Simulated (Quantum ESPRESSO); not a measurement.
A calculation with Quantum ESPRESSO 7.5 of NbRh (native input, structure typed inline):

pw.in

```
&CONTROL
  calculation = 'scf'
  prefix = 'pwscf'
  outdir = './tmp'
  pseudo_dir = './pseudo'
  tprnfor = .true.
  tstress = .true.
  disk_io = 'low'
/
&SYSTEM
  ibrav = 0
  celldm(1) = 8
  nat = 2
  ntyp = 2
  ecutwfc = 45
  ecutrho = 360
  nbnd = 21
  occupations = 'smearing'
  smearing = 'fd'
  degauss = 0.00367493
/
&ELECTRONS
  conv_thr = 4d-10
  electron_maxstep = 120
  mixing_beta = 0.5
/
ATOMIC_SPECIES
Rh   102.9055 rh_pbesol_v1.4.uspp.F.UPF
Nb    92.9064 nb_pbesol_v1.uspp.F.UPF
CELL_PARAMETERS alat
  0.6713252057733   0.0000000000000   0.0000000000000
  0.0000000000000   0.6713252057733   0.0000000000000
  0.0000000000000   0.0000000000000   0.8997458510874
ATOMIC_POSITIONS crystal
Rh     0.5000000000    0.5000000000    0.5000000000
Nb     0.0000000000    0.0000000000    0.0000000000
K_POINTS automatic
9 9 7 0 0 0
```

pp_density.in

```
&INPUTPP
  prefix = 'pwscf'
  outdir = './tmp'
  filplot = 'density.dat'
  plot_num = 0
/
&PLOT
  nfile = 1
  filepp(1) = 'density.dat'
  iflag = 3
  output_format = 6
  fileout = 'density.cube'
/
```

pp_potential.in

```
&INPUTPP
  prefix = 'pwscf'
  outdir = './tmp'
  filplot = 'potential.dat'
  plot_num = 11
/
&PLOT
  nfile = 1
  filepp(1) = 'potential.dat'
  iflag = 3
  output_format = 6
  fileout = 'potential.cube'
/
```

Potentials or basis: GBRV 1.5 PBEsol.

Run with:

```sh
$ OMP_NUM_THREADS=1 mpirun -n 2 pw.x -nk 2 -in pw.in > pw.out
$ OMP_NUM_THREADS=1 mpirun -n 1 pp.x -in pp_density.in > pp_density.out
$ OMP_NUM_THREADS=1 mpirun -n 1 pp.x -in pp_potential.in > pp_potential.out
```

Write the same calculation in another form: ASE script, structure from a POSCAR.

As run:

The input run.py:

```python
import numpy as np
from ase.calculators.espresso import Espresso, EspressoProfile
from ase.io import read

atoms = read('POSCAR')

input_data = {
    'control': {'calculation': 'scf', 'prefix': 'pwscf', 'outdir': './tmp', 'tprnfor': True, 'tstress': True, 'disk_io': 'nowf'},
    'system': {'ecutwfc': 45.0, 'ecutrho': 360.0, 'nbnd': 21, 'occupations': 'smearing', 'smearing': 'fd', 'degauss': 0.00367493},
    'electrons': {'conv_thr': 4e-10, 'electron_maxstep': 120, 'mixing_beta': 0.5},
}
pseudopotentials = {'Rh': 'rh_pbesol_v1.4.uspp.F.UPF', 'Nb': 'nb_pbesol_v1.uspp.F.UPF'}
profile = EspressoProfile(command='mpirun -n 2 pw.x -nk 2', pseudo_dir='pseudo')
dft = Espresso(profile=profile, input_data=input_data, pseudopotentials=pseudopotentials, kpts=(9, 9, 7), koffset=(0, 0, 0))
atoms.calc = dft

print(f'energy {atoms.get_potential_energy():.8f} eV')
print('forces (eV/A)')
print(np.round(atoms.get_forces(), 6))
print('stress (eV/A^3, Voigt)')
print(np.round(atoms.get_stress(), 8))
print(f'Fermi level {dft.get_fermi_level():.4f} eV')
```

The input POSCAR:

```
NbRh
1.0
    2.8420000000      0.0000000000      0.0000000000
    0.0000000000      2.8420000000      0.0000000000
    0.0000000000      0.0000000000      3.8090000000
Rh Nb
1 1
Direct
    0.5000000000      0.5000000000      0.5000000000
    0.0000000000      0.0000000000      0.0000000000
```

Potentials or basis: GBRV 1.5 PBEsol.

The run is started by

```bash
$ OMP_NUM_THREADS=1 python run.py
```

Both were run:

|  | native input, structure typed inline | ASE script, structure from a POSCAR |
| --- | --- | --- |
| Pressure | -1.3 GPa | -1.3 GPa |
| Band gap on the k mesh | none (metal or under the smearing width) | none (metal or under the smearing width) |

Keys that steer only the numerical path or the files written may differ.

Timing: of two timed runs behind this (PBEsol single point; inputs of 2 atoms), the shorter needed 11 s of wall time and the longer 13 s, on 2 MPI ranks of Arm Neoverse V2. The hosts were shared with other jobs.
